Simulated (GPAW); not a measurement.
# Sb (P-1) in GPAW: relaxation of cell and atoms with revPBE

Aim: the relaxation of cell and atoms of Sb with revPBE.

Everything below comes from runs of GPAW 26.7.0. Logs are shortened: lines on timing, memory, paths and dates and some standing lists are left out, and cuts for length are marked. The log counts tension as positive stress, the text compression.

## 1. The cell of the first run

The typed cell holds 1 atom: a = 3.459 Å, b = 3.554 Å, c = 3.342 Å, α = 58.62°, β = 55.56°, γ = 54.87°.

This isn't the form of Sb at room conditions, which is rhombohedral.

## 2. Relaxation of cell and atoms, revPBE, target pressure -2 GPa, at which the enthalpy is minimised (cell sheared at random, sigma 0.03, atoms nudged by 0.01 Å)

Input file run.py:

```python
from ase.filters import FrechetCellFilter
from ase.io import read, write
from ase.optimize import LBFGS
from ase.units import GPa
from gpaw import GPAW, PW

atoms = read('POSCAR')

calc = GPAW(mode=PW(600),
            xc='revPBE',
            kpts={'size': (9, 8, 9), 'gamma': True},
            occupations={'name': 'fermi-dirac', 'width': 0.15},
            nbands=15,
            convergence={'density': 1e-05, 'energy': 1e-05},
            maxiter=100,
            txt='gpaw.txt')
atoms.calc = calc
opt = LBFGS(FrechetCellFilter(atoms, scalar_pressure=-2 * GPa), trajectory='relax.traj', logfile='-')
done = opt.run(fmax=0.01, steps=100)
calc.write('gs.gpw')
write('result.traj', atoms)
print('Converged:', done)
print('Cell:', atoms.cell.cellpar().round(4))
print('Volume:', round(atoms.get_volume(), 4))
print(atoms.get_scaled_positions().round(5))
```

Input file POSCAR:

```
Sb
1.0
    0.1733647600      2.3885337500      2.4958692300
    2.4173055400      0.0646925500      2.6045414300
    2.3204533900      2.4003538000      0.1615447000
Sb
1
Direct
    0.0000000000      0.0000000000      0.0000000000
```

Potentials or basis: the program's PAW data sets (release 1.2.1) made for this functional, pw.

Run with:

```
$ OMP_NUM_THREADS=1 python run.py
```

gpaw.txt:

```text
__  _  _
 | _ |_)|_||  |
 |__||  | ||/\| - 26.7.0

Input parameters:
  mode=PW(ecut=600.0),
  convergence={'density': 1e-05, 'energy': 1e-05},
  kpts=MonkhorstPack(size=(9, 8, 9), gamma=True),
  maxiter=100,
  nbands=15,
  occupations=Occupations(name='fermi-dirac', width=0.15),
  xc=XC(name='revPBE')

Diagonalizing LCAO Hamiltonian
Converting LCAO to pw mode

       Sb

Atoms  # Å, Bohr magnetons
|   | symbol |        x |        y |        z |    initial magnetic moments |
|---|--------|----------|----------|----------|-----------------------------|
| 0 |     Sb | 0.000000 | 0.000000 | 0.000000 | ( 0.0000,  0.0000,  0.0000) |

Unit cell  # Å
| periodic |        x |        y |        z |  lengths |    angles |
|----------|----------|----------|----------|----------|-----------|
|      yes | 0.173365 | 2.388534 | 2.495869 | 3.458976 | 58.622520 |
|      yes | 2.417306 | 0.064693 | 2.604541 | 3.554038 | 55.558726 |
|      yes | 2.320453 | 2.400354 | 0.161545 | 3.342499 | 54.868886 |
[... 958 lines left out ...]
Atoms  # Å, Bohr magnetons
|   | symbol |        x |        y |        z |    initial magnetic moments |
|---|--------|----------|----------|----------|-----------------------------|
| 0 |     Sb | 0.000000 | 0.000000 | 0.000000 | ( 0.0000,  0.0000,  0.0000) |

Unit cell  # Å
| periodic |        x |         y |        z |  lengths |    angles |
|----------|----------|-----------|----------|----------|-----------|
|      yes | 0.179762 |  2.334315 | 2.909215 | 3.734284 | 58.284837 |
|      yes | 2.674799 | -0.052162 | 3.133841 | 4.120465 | 57.844830 |
|      yes | 2.360978 |  2.250105 | 0.285247 | 3.273920 | 51.986257 |

Number of symmetries: 2
Symmetry operations  # r_c * U_cc + t_c -> r_c
|   | kind |            matrix            |
|---|------|------------------------------|
| 0 |  E   |  1, 0, 0,  0, 1, 0,  0, 0, 1 |
| 1 |  i   | -1, 0, 0,  0,-1, 0,  0, 0,-1 |
[... 177 lines left out ...]
Atoms  # Å, Bohr magnetons
|   | symbol |        x |        y |        z |    initial magnetic moments |
|---|--------|----------|----------|----------|-----------------------------|
| 0 |     Sb | 0.000000 | 0.000000 | 0.000000 | ( 0.0000,  0.0000,  0.0000) |

Unit cell  # Å
| periodic |        x |         y |        z |  lengths |    angles |
|----------|----------|-----------|----------|----------|-----------|
|      yes | 0.183102 |  2.340614 | 2.861432 | 3.701323 | 58.236349 |
|      yes | 2.640470 | -0.031569 | 3.069025 | 4.048702 | 57.491826 |
|      yes | 2.355688 |  2.267761 | 0.275401 | 3.281440 | 52.167882 |

Number of symmetries: 2
Symmetry operations  # r_c * U_cc + t_c -> r_c
|   | kind |            matrix            |
|---|------|------------------------------|
| 0 |  E   |  1, 0, 0,  0, 1, 0,  0, 0, 1 |
| 1 |  i   | -1, 0, 0,  0,-1, 0,  0, 0,-1 |
[... 176 lines left out ...]
Atoms  # Å, Bohr magnetons
|   | symbol |        x |        y |        z |    initial magnetic moments |
|---|--------|----------|----------|----------|-----------------------------|
| 0 |     Sb | 0.000000 | 0.000000 | 0.000000 | ( 0.0000,  0.0000,  0.0000) |

Unit cell  # Å
| periodic |        x |         y |        z |  lengths |    angles |
|----------|----------|-----------|----------|----------|-----------|
|      yes | 0.215044 |  2.286592 | 2.902920 | 3.701580 | 57.199767 |
|      yes | 2.631512 | -0.015189 | 3.121616 | 4.082839 | 56.933828 |
|      yes | 2.317144 |  2.196200 | 0.331490 | 3.209725 | 50.598492 |

Number of symmetries: 2
Symmetry operations  # r_c * U_cc + t_c -> r_c
|   | kind |            matrix            |
|---|------|------------------------------|
| 0 |  E   |  1, 0, 0,  0, 1, 0,  0, 0, 1 |
| 1 |  i   | -1, 0, 0,  0,-1, 0,  0, 0,-1 |
[... 177 lines left out ...]
Atoms  # Å, Bohr magnetons
|   | symbol |        x |        y |        z |    initial magnetic moments |
|---|--------|----------|----------|----------|-----------------------------|
| 0 |     Sb | 0.000000 | 0.000000 | 0.000000 | ( 0.0000,  0.0000,  0.0000) |

Unit cell  # Å
| periodic |        x |         y |        z |  lengths |    angles |
|----------|----------|-----------|----------|----------|-----------|
|      yes | 0.293319 |  2.178374 | 3.134595 | 3.828450 | 54.468380 |
|      yes | 2.702349 | -0.008925 | 3.413152 | 4.353432 | 55.757918 |
|      yes | 2.260248 |  2.024209 | 0.494506 | 3.074196 | 46.503225 |

Number of symmetries: 2
Symmetry operations  # r_c * U_cc + t_c -> r_c
|   | kind |            matrix            |
|---|------|------------------------------|
| 0 |  E   |  1, 0, 0,  0, 1, 0,  0, 0, 1 |
| 1 |  i   | -1, 0, 0,  0,-1, 0,  0, 0,-1 |
[... 729 lines left out ...]
|          3 |       -22.678 |     2.000 |
|          4 |       -22.671 |     2.000 |
|          5 |        -5.564 |     2.000 |
|          6 |         9.221 |     0.000 |
|          7 |         9.768 |     0.000 |
|          8 |        11.181 |     0.000 |
|          9 |        13.389 |     0.000 |
|         10 |        14.510 |     0.000 |
|         11 |        15.433 |     0.000 |
|         12 |        19.307 |     0.000 |
|         13 |        21.063 |     0.000 |
|         14 |        22.738 |     0.000 |

No gap
No difference between direct/indirect transitions

Stress tensor  # eV/Ang^3
|         x |        y |         z |
|-----------|----------|-----------|
|  0.030299 | 0.002526 | -0.001715 |
|  0.002526 | 0.002594 |  0.008374 |
| -0.001715 | 0.008374 |  0.004437 |

Forces  # eV/Ang
|       x |       y |       z |
|---------|---------|---------|
| 0.00000 | 0.00000 | 0.00000 |  # Sb   0

Interpolating wave functions to new cell
[... 165 lines left out ...]
|          3 |       -22.870 |     2.000 |
|          4 |       -22.865 |     2.000 |
|          5 |        -5.653 |     2.000 |
|          6 |         8.937 |     0.000 |
|          7 |         9.481 |     0.000 |
|          8 |        10.818 |     0.000 |
|          9 |        13.158 |     0.000 |
|         10 |        14.126 |     0.000 |
|         11 |        15.044 |     0.000 |
|         12 |        19.432 |     0.000 |
|         13 |        21.212 |     0.000 |
|         14 |        22.262 |     0.000 |

No gap
No difference between direct/indirect transitions

Stress tensor  # eV/Ang^3
|         x |        y |         z |
|-----------|----------|-----------|
|  0.034975 | 0.001890 | -0.002133 |
|  0.001890 | 0.006559 |  0.010907 |
| -0.002133 | 0.010907 |  0.008313 |

Forces  # eV/Ang
|       x |       y |       z |
|---------|---------|---------|
| 0.00000 | 0.00000 | 0.00000 |  # Sb   0

Interpolating wave functions to new cell
[... 166 lines left out ...]
|          3 |       -24.265 |     2.000 |
|          4 |       -24.261 |     2.000 |
|          5 |        -6.268 |     2.000 |
|          6 |         6.997 |     0.000 |
|          7 |         7.910 |     0.000 |
|          8 |         8.157 |     0.000 |
|          9 |        11.669 |     0.000 |
|         10 |        12.019 |     0.000 |
|         11 |        12.363 |     0.000 |
|         12 |        17.832 |     0.000 |
|         13 |        19.129 |     0.000 |
|         14 |        20.768 |     0.000 |

No gap
No difference between direct/indirect transitions

Stress tensor  # eV/Ang^3
|         x |         y |        z |
|-----------|-----------|----------|
|  0.040129 | -0.001024 | 0.008390 |
| -0.001024 |  0.029248 | 0.009472 |
|  0.008390 |  0.009472 | 0.049259 |

Forces  # eV/Ang
|       x |       y |       z |
|---------|---------|---------|
| 0.00000 | 0.00000 | 0.00000 |  # Sb   0

Interpolating wave functions to new cell
[... 1135 lines left out ...]
|          3 |       -22.892 |     2.000 |
|          4 |       -22.892 |     2.000 |
|          5 |        -5.767 |     2.000 |
|          6 |         9.179 |     0.000 |
|          7 |         9.248 |     0.000 |
|          8 |         9.362 |     0.000 |
|          9 |        13.124 |     0.000 |
|         10 |        13.193 |     0.000 |
|         11 |        14.125 |     0.000 |
|         12 |        24.984 |     0.000 |
|         13 |        25.108 |     0.000 |
|         14 |        25.712 |     0.000 |

No gap
No difference between direct/indirect transitions

Stress tensor  # eV/Ang^3
|         x |         y |        z |
|-----------|-----------|----------|
|  0.012984 | -0.002362 | 0.000906 |
| -0.002362 |  0.013759 | 0.000684 |
|  0.000906 |  0.000684 | 0.010173 |

Forces  # eV/Ang
|       x |       y |       z |
|---------|---------|---------|
| 0.00000 | 0.00000 | 0.00000 |  # Sb   0

Interpolating wave functions to new cell
[... 164 lines left out ...]
|          3 |       -22.878 |     2.000 |
|          4 |       -22.878 |     2.000 |
|          5 |        -5.762 |     2.000 |
|          6 |         9.196 |     0.000 |
|          7 |         9.250 |     0.000 |
|          8 |         9.394 |     0.000 |
|          9 |        13.129 |     0.000 |
|         10 |        13.213 |     0.000 |
|         11 |        14.150 |     0.000 |
|         12 |        25.117 |     0.000 |
|         13 |        25.253 |     0.000 |
|         14 |        25.368 |     0.000 |

No gap
No difference between direct/indirect transitions

Stress tensor  # eV/Ang^3
|         x |         y |        z |
|-----------|-----------|----------|
|  0.012339 | -0.001046 | 0.000924 |
| -0.001046 |  0.012452 | 0.000009 |
|  0.000924 |  0.000009 | 0.010985 |

Forces  # eV/Ang
|       x |       y |       z |
|---------|---------|---------|
| 0.00000 | 0.00000 | 0.00000 |  # Sb   0

Interpolating wave functions to new cell
[... 356 lines left out ...]
|          3 |       -22.895 |     2.000 |
|          4 |       -22.895 |     2.000 |
|          5 |        -5.769 |     2.000 |
|          6 |         9.169 |     0.000 |
|          7 |         9.178 |     0.000 |
|          8 |         9.427 |     0.000 |
|          9 |        13.090 |     0.000 |
|         10 |        13.202 |     0.000 |
|         11 |        14.133 |     0.000 |
|         12 |        25.139 |     0.000 |
|         13 |        25.178 |     0.000 |
|         14 |        25.353 |     0.000 |

No gap
No difference between direct/indirect transitions

Stress tensor  # eV/Ang^3
|        x |         y |         z |
|----------|-----------|-----------|
| 0.012253 |  0.000020 |  0.000141 |
| 0.000020 |  0.012291 | -0.000068 |
| 0.000141 | -0.000068 |  0.012425 |

Forces  # eV/Ang
|       x |       y |       z |
|---------|---------|---------|
| 0.00000 | 0.00000 | 0.00000 |  # Sb   0

# Writing to gs.gpw (mode='')
```

Run time: 40 min. Hardware: 1 thread of Arm Neoverse V1, shared host; peak memory 0.53 GiB.

What came out:

- Free energy: -4.0667 eV
- Relaxed volume: 31.69 Å³/atom
- Relaxed cell: a = 4.494 Å, b = 5.472 Å, c = 3.174 Å, α = 54.63°, β = 44.94°, γ = 35.08°
- Space group after relaxing (to 0.05 Å): Pm-3m (No. 221)
- Energy change on relaxing (the enthalpy is what falls): -303.3 meV/atom
- Ionic steps: 23
- Pressure after relaxing: -2.0 GPa
- Band gap on the k mesh: none (metal or under the smearing width)

The path:
| step | energy change (eV) | largest force (eV/Å) | pressure (GPa) | volume (Å³) |
| --- | --- | --- | --- | --- |
| 1 | 0.0000 | 0.0000 | 3.66 | 26.53 |
| 2 | -0.0163 | 0.0000 | 1.03 | 27.62 |
| 3 | -0.0139 | 0.0000 | -1.76 | 29.11 |
| 4 | -0.0120 | 0.0000 | -2.20 | 29.40 |
| 5 | -0.0096 | 0.0000 | -3.06 | 30.06 |
| 6 | 0.0045 | 0.0000 | -4.83 | 32.09 |
| 7 | -0.0155 | 0.0000 | -4.15 | 31.29 |
| 8 | -0.0560 | 0.0000 | -2.25 | 29.95 |
| 9 | -0.0976 | 0.0000 | 0.09 | 29.08 |
| 10 | -0.1096 | 0.0000 | 1.60 | 28.88 |
| 11 | -0.1347 | 0.0000 | 0.24 | 29.46 |
| 12 | -0.1667 | 0.0000 | -1.99 | 30.94 |
| 13 | -0.1716 | 0.0000 | -2.66 | 31.49 |
| 14 | -0.0859 | 0.0000 | -6.34 | 36.13 |
| 15 | -0.2108 | 0.0000 | -4.48 | 33.66 |
| 16 | -0.2341 | 0.0000 | -4.09 | 33.31 |
| 17 | -0.2965 | 0.0000 | -1.87 | 31.55 |
| 18 | -0.2981 | 0.0000 | -1.93 | 31.60 |
| 19 | -0.3019 | 0.0000 | -1.97 | 31.66 |
| 20 | -0.3029 | 0.0000 | -1.97 | 31.68 |
| 21 | -0.3037 | 0.0000 | -1.91 | 31.64 |
| 22 | -0.3033 | 0.0000 | -1.97 | 31.68 |
| 23 | -0.3033 | 0.0000 | -1.97 | 31.69 |

Final structure:
```xyz
1
Lattice="0.8166 2.2360 3.8114 2.8996 0.0302 4.6400 2.0346 2.2719 0.8805" Properties=species:S:1:pos:R:3 pbc="T T T"
Sb    0.0000    0.0000    0.0000
```

Caveat: the real-space grid changes only in steps as the cell moves; the volume moved by over 15 % at a fixed basis, so the end points are rough; the program warned that so skewed a cell can give wrong results. The run has no spin-orbit coupling, so splittings on Sb are missing.
